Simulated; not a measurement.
The system is NbC (Niobocarbide).

```
Nb C
1.0
     0.00000    2.23455    2.23455
     2.23455    0.00000    2.23455
     2.23455    2.23455    0.00000
Nb C
1 1
Direct
  0.00000 0.00000 0.00000
  0.50000 0.50000 0.50000
```

Program: an electronic-structure code. Alike in all runs: cell as given; basis error allowed 0.001 eV/atom. Hardware: 1 thread of Arm Neoverse V2, on a shared host.

Task: Order these runs on this cell by their wall time, lowest first.
A. task band structure; level PBE; potentials or basis all-electron LAPW, relativistic spinors; spin SOC, no magnetisation; k mesh 7 × 7 × 7; cutoff (eV) 292; smearing fermi-dirac 0.05 eV
B. task single point; level PBEsol; potentials or basis all-electron LAPW, scalar-relativistic; spin off; k mesh 10 × 10 × 10; cutoff (eV) 288; smearing gaussian 0.05 eV
C. task band structure; level BLYP; potentials or basis all-electron LAPW, scalar-relativistic; spin off; k mesh 10 × 10 × 10; cutoff (eV) 289; smearing fermi-dirac 0.05 eV

Result: B (5.7 s), C (15 s), A (68 s).

Caveats: the k mesh is thin for a metal, which can move the energy by tens of meV per atom (some runs).
